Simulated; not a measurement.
## Two inputs for K2Pb3C3O9F2

Cell: a refined structure from the COD, its atoms then relaxed with PBE in this cell.

```cif
data_K2Pb3C3O9F2
_symmetry_space_group_name_H-M 'P6_3/mmc'
_symmetry_Int_Tables_number 194
_cell_length_a 5.2989
_cell_length_b 5.2989
_cell_length_c 23.2326
_cell_angle_alpha 90.000
_cell_angle_beta 90.000
_cell_angle_gamma 120.000
loop_
_atom_site_label
_atom_site_type_symbol
_atom_site_symmetry_multiplicity
_atom_site_Wyckoff_symbol
_atom_site_fract_x
_atom_site_fract_y
_atom_site_fract_z
K K 4 f 0.6667 0.3333 0.1534
Pb5 Pb 2 c 0.3333 0.6667 0.2500
Pb7 Pb 4 f 0.3333 0.6667 0.0471
C11 C 4 e 0.0000 0.0000 0.0652
C15 C 2 b 0.0000 0.0000 0.2500
O17 O 12 k 0.8588 0.1412 0.0649
O29 O 6 h 0.8588 0.1412 0.2500
F F 4 f 0.3333 0.6667 0.1458
```

One atom of each set is listed.

Reference run. Method: Kohn–Sham DFT, PBE, plane waves and PAW, scalar-relativistic, 420 eV cutoff, Γ-centred 4×4×1 k-points, Fermi–Dirac smearing 0.02 eV.

(1) The input is changed as follows: `basis.ecutwfc`: not typed → 500 eV; `basis.ecutrho_ratio`: not typed → 6; `basis.xc_grid`: not typed → 3. What happens to V_zz (10²¹ V/m²) and η?

Answers

(1) 

```tsv
site	V_zz reference	η reference	V_zz changed	η changed
K	-2.19	0.00	-2.18	0.00
Pb5	7.78	0.00	7.72	0.00
Pb7	-1.42	0.00	-1.45	0.00
C11	2.50	0.00	2.50	0.00
C15	2.64	0.00	2.65	0.00
O17	10.60	0.66	10.63	0.66
O29	10.64	0.68	10.67	0.68
F	7.80	0.00	7.83	0.00
```

The largest change of V_zz is on Pb5, from 7.78 to 7.72. In per cent, |V_zz| changes by 0 on K, -1 to +2 on Pb, 0 on C, 0 on O, 0 on F (all sites that start above 0.5).

On the reference run: Spin–orbit coupling is left out, which by the program's warning shifts gradients at and beside heavy atoms such as Pb by some per cent, and by up to a factor of two.

Of two timed runs behind this (inputs of 38 atoms), the shorter needed 17 s of wall time and the longer 45 s, on 4 threads of Arm Neoverse V2. Launch command: `dft run input.yaml --threads 4 --pin off --max-ram 8192MiB --backend cpu --events-out ev --progress --plain --runs-dir out`. The hosts were shared, so the times are rough. The program was a development build.
